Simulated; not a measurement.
An elastic constant from a strain scan in AlGaAs2

These are results of an electronic-structure code, DFT PBEsol, scalar-relativistic, plane waves, PAW, not measurements. The runs took a 420 eV cutoff, a Γ-centred 12×12×12 mesh and Gaussian smearing (0.05 eV). No spin polarisation. Energies are free energies at this smearing, counted from the undisturbed cell; pressure is positive in compression.

Zero of the scan (relaxed at this level; it needn't be the usual structure):

```
CELL_PARAMETERS angstrom
2.00427 1.15717 6.54431
-2.00427 1.15717 6.54431
0.00000 -2.31433 6.54431
ATOMIC_POSITIONS crystal
Al 0.99977 0.99977 0.99977
Ga 0.50013 0.50013 0.50013
As 0.12500 0.12500 0.12500
As 0.62509 0.62509 0.62509
```

The cell is strained by ε times the Voigt pattern (1, 0, 0, 0, 0, 0) (xx, yy, zz, yz, xz, xy; engineering shear) with fractional coordinates fixed. The cell holds 4 atoms in V0 = 91.07 Å³. The stress column is τ = (1/V0) dE/dε, got from the stress tensor σ (compression positive) at each point as −det(1 + εP) σ : P(1 + εP)⁻¹, with P the pattern as a tensor.

| ε | ΔE (meV/atom) | τ (GPa) |
| --- | --- | --- |
| -0.0200 | ? | ? |
| -0.0100 | 1.102 | -1.593 |
| 0.0000 | 0.000 | 0.021 |
| 0.0050 | 0.287 | 0.782 |
| 0.0150 | 2.433 | 2.219 |

Problem. Which combination of elastic constants does this scan measure, and how large is it?

Solution. For small ε, τ = τ0 + Kε with K = pᵀCp, which for this pattern is C11 in the Cartesian frame shown. The parabola through τ at ε = -0.0100, 0 and 0.0050 has slope K = 155 GPa at zero. The energies per cell, E = NΔE, of the same two points give K = 2[E(ε₊)/ε₊ − E(ε₋)/ε₋]/[(ε₊ − ε₋)V0] = 157 GPa, in agreement. These are clamped-ion values.

Problem. Predict the withheld row at ε = -0.0200 from the harmonic law, and compare.

Solution. ΔE = V0(τ0 ε + Kε²/2)/N = 4.355 meV/atom and τ = -3.09 GPa. The calculation gives 4.587 meV/atom and -3.33 GPa: the energy lies 5 % above the harmonic value, as bonds stiffen under compression.

Forces appear on the atoms along this scan, and letting them relax would lower the energy and soften the response.

Cost: 5 runs of about 2.5 core-minutes in all, on AMD EPYC 9R45 (Zen 5) (shared hosts).